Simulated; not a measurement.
## Settings compared: CrSe

The input file (plane waves):

```yaml
crystal:
  lattice:
    - [1.873398, 3.244816, 0.0]
    - [-1.873398, 3.244816, 0.0]
    - [0.0, 0.0, 6.089805]
  atoms:
    - { symbol: Se, position: [0.3333, 0.3334, 0.25] }
    - { symbol: Se, position: [0.6666, 0.6667, 0.75] }
    - { symbol: Cr, position: [0.0, 0.0, 0.0] }
    - { symbol: Cr, position: [0.0, 0.0, 0.5] }
  symmetry: { tolerance: 0.0003 }
kpoints:
  mp_grid: { grid: [6, 6, 3], shift: [0, 0, 0] }
magnetization:
  spin_polarized: false
scf:
  occupations: { method: fermi_dirac, width: 0.0314 }
hamiltonian:
  pseudopotentials: { kind: paw }
  xc: pbe
basis:
  ecutwfc: 420
output:
  forces: true
  stress: true
  eigenvalues: true
  write_density: true
  write_potential: true
  elf: true
  volumetric_format: npy
relax:
  max_steps: 40
  cell: {}
```

The command:

```bash
dft run input.yaml --threads 1 --pin off --max-ram 2560MiB --backend cpu --events-out ev --progress --plain --runs-dir out
```

Origin of the cell: a database entry, scaled a little.

Output of this run (shortened):

```
Warning: the atoms were moved onto the symmetric positions of the space group found under crystal.symmetry.tolerance 3.0e-4 (fractional; no operation is sought that the atoms, as they stand i […]
Pseudopotentials: kind: paw
Pseudopotential: Se, paw, valence charge 16, recommended cutoff 420 eV (normal), Se.paw
Pseudopotential: Cr, paw, valence charge 14, recommended cutoff 420 eV (normal), Cr.paw
Functional definition: PBE
  exchange = pbe_x(kappa = kappa, mu = beta*pi^2/3)
  correlation = pbe_c(beta = beta)
Crystal: 4 atoms, lattice volume = 74.038 Å³
Basis set: ecut = 420 eV, 1449 PW (Γ), exchange–correlation on 54×54×90 points (8 copies of the dense FFT grid, shifted against one another)
Bands: 36, of which v1, the nominal top of the filled ones, is band 30 counted from 1 (29 counted from 0)
Symmetry: 24 space group operations
Space group: P63/mmc (ITA 194), of the structure as read, at distance tolerance 1.3e-3 Å
[… 5 lines left out …]
Initial density: superposition of atomic densities (neutral atoms: chi_scale 0, normalization atom), corrected by the library's trained network
Functional: x = pbe(κ = 0.804, μ = 0.219515), c = pbe(β = 0.066725)
SCF iter   1: F=—  HF=-17692.561532 eV  Δρ=6.66e-3  dr2=2.49e-2
SCF iter   2: F=—  HF=-17692.562083 eV  Δρ=3.07e-3  dr2=5.16e-3
SCF iter   3: F=—  HF=-17692.562668 eV  Δρ=1.65e-3  dr2=1.04e-3
SCF iter   4: F=—  HF=-17692.562543 eV  Δρ=3.66e-4  dr2=6.63e-5
SCF iter   5: F=—  HF=-17692.562569 eV  Δρ=1.23e-4  dr2=8.01e-6
SCF iter   6: F=—  HF=-17692.562572 eV  Δρ=2.52e-5  dr2=6.72e-7
SCF iter   7: F=—  HF=-17692.562572 eV  Δρ=1.38e-5  dr2=1.76e-7
SCF iter   8: F=-17692.562572 eV  HF=-17692.562572 eV  Δρ=4.77e-6  dr2=1.66e-8
relax step   1: F+E_penalty+E_count = -17692.562572 eV  Δ(F+E_penalty+E_count) = +0.000e0 eV  max|allowed force component| = 7.373e-18 eV/Å  Δτ_max = 0.0000 Å  P = -16.567 GPa  Ω = 74.038 Å³ […]
relax step   2: F+E_penalty+E_count = -17693.318888 eV  Δ(F+E_penalty+E_count) = -7.563e-1 eV  max|allowed force component| = 4.048e-18 eV/Å  Δτ_max = 0.0000 Å  P = -4.810 GPa  Ω = 63.658 Å³ […]
relax step   3: F+E_penalty+E_count = -17693.393053 eV  Δ(F+E_penalty+E_count) = -7.416e-2 eV  max|allowed force component| = 4.048e-17 eV/Å  Δτ_max = 0.0000 Å  P = +2.846 GPa  Ω = 59.619 Å³ […]
relax step   4: F+E_penalty+E_count = -17693.424704 eV  Δ(F+E_penalty+E_count) = -3.165e-2 eV  max|allowed force component| = 3.759e-17 eV/Å  Δτ_max = 0.0000 Å  P = +1.400 GPa  Ω = 59.584 Å³ […]
relax step   5: F+E_penalty+E_count = -17693.428117 eV  Δ(F+E_penalty+E_count) = -3.413e-3 eV  max|allowed force component| = 1.764e-17 eV/Å  Δτ_max = 0.0000 Å  P = -0.516 GPa  Ω = 60.570 Å³ […]
relax step   6: F+E_penalty+E_count = -17693.428971 eV  Δ(F+E_penalty+E_count) = -8.536e-4 eV  max|allowed force component| = 9.252e-18 eV/Å  Δτ_max = 0.0000 Å  P = -0.006 GPa  Ω = 60.289 Å³ […]
relax step   7: F+E_penalty+E_count = -17693.426007 eV  Δ(F+E_penalty+E_count) = +2.964e-3 eV  max|allowed force component| = 1.214e-17 eV/Å  Δτ_max = 0.0000 Å  P = +0.020 GPa  Ω = 60.289 Å³  stress off target by 3.89e-2 GPa […]
SCF 7 converged in 7 iterations: F = -17693.426007 eV  dr2 = 1.33e-11
basis re-selected at this cell: Δ(F+E_penalty+E_count) = +2.964e-3 eV, ΔP = +0.026 GPa vs the last step (what re-selecting the basis moved, of the pressure what is left beyond the Pulay corre […]
SCF converged after 7 iterations
Free energy (F): -17693.426007 eV
Harris-Foulkes:  -17693.426007 eV  (|F-HF|=1.09e-11)
Internal energy: -17693.401799 eV  (E = F + TS)
E sigma→0 (E₀):  -17693.413903 eV
Entropy (-TS):   -0.024207 eV (-6.052 meV/atom)
Fermi energy:    16.171475 eV
--- Per-component energies (eV) ---
  E_band       = -947.784580
  E_kinetic    = 931.603193
  E_local      = -6638.343428  (includes V_loc(G=0)·N_el)
  E_nonlocal   = -1026.238621
  E_hartree    = 3195.233952
  E_xc         = -488.991140
  E_vxc        = -554.727705  (∫ρ·V_xc dr)
  E_paw        = -6218.751294  (= ΣΔE_a)
  E_vpaw       = -50.545817  (= ΣTr[D̂ρ^β])
  E_aug_tail   = -0.000197  (compensation charges beyond the density's cutoff)
  E_ewald      = -7447.914265
  E_smearing   = -0.024207  (= −TS)
  Σ components = -17693.426007   (vs F -17693.426007, Δ=0.00e0)
--- Forces (eV/Å), atoms counted from 1 ---
  atom   1  Se     0.000000    -0.000000     0.000000
  atom   2  Se    -0.000000     0.000000    -0.000000
  atom   3  Cr    -0.000000    -0.000000     0.000000
  atom   4  Cr    -0.000000    -0.000000     0.000000
  max |Σ_I F_I| component: 2.31e-18 eV/Å
--- Stress (GPa, compression-positive) ---
        0.011085      -0.000000       0.000000
       -0.000000       0.011085      -0.000000
        0.000000      -0.000000       0.038950
  P = ⅓ Tr σ = 0.0204 GPa (0.204 kbar)
--- Relaxed structure (6 steps of the walk, 6 accepted, 1 SCFs on fresh bases) ---
  F+E_penalty+E_count = -17693.426007 eV   max|allowed force component| = 1.214e-17 eV/Å   (the final SCF, on the basis selected at the relaxed cell)
  cell:  # Å, volume = 60.2887 Å³
    - [1.692355, 2.931244, 3.424e-18]
    - [-1.692355, 2.931244, -3.424e-18]
    - [1.113e-17, 0.0, 6.076626]
  atoms:
    - { symbol: Se, position: [0.333333, 0.333333, 0.250000] }
    - { symbol: Se, position: [0.666667, 0.666667, 0.750000] }
    - { symbol: Cr, position: [3.469e-17, 8.477e-18, 0.0] }
    - { symbol: Cr, position: [3.469e-17, 8.477e-18, 0.500000] }
```

The same input was run again with these changes:

1. `basis.xc_grid` default → 2
2. `basis.xc_grid` default → 2; `scf.occupations.method` fermi_dirac → cold; `scf.occupations.width` 0.0314 → 0.3; `kpoints.mp_grid.grid` [6, 6, 3] → [2, 2, 1]
3. `hamiltonian.xc` pbe → rpbe
4. `magnetization` { spin_polarized: false } → default; `crystal.atoms[0].spin` default → 2.0; `scf.max_iter` default → 50; typed moments: Se1 2

```csv
run,end,SCF iterations,volume (Å³/atom),max force component (eV/Å),moment (μB),ΔE(σ→0) (meV/atom)
base,converged,48,15.07,0.000,–,0
1,converged,48,15.07,0.000,–,0.00
2,converged,94,15.56,0.000,–,-624.41
3,converged,63,15.46,0.000,–,–
4,input refused,0,–,–,–,–
```

Energies are compared only where functional, datasets, charge and starting cell are the same.

Run 2 relaxed to another structure than the base run, so its differences aren't those of the setting alone.

Not properties of the system: run 2 (too coarse or loose: `scf.occupations.width` = 0.3, `kpoints.mp_grid.grid` = [2, 2, 1]).

Caveats of the base run: no spin polarisation, so a magnetic state may lie lower; the k mesh is coarse if the cell is a metal; the relaxation held the start's symmetry, so the end may be a saddle point.

Run 2: wide smearing.
Run 3: forces of this functional can be a tenth off on datasets made under PBE.

The base run ran for 22 s of wall time on 1 CPU thread(s) of a shared host, from the program's own first density.
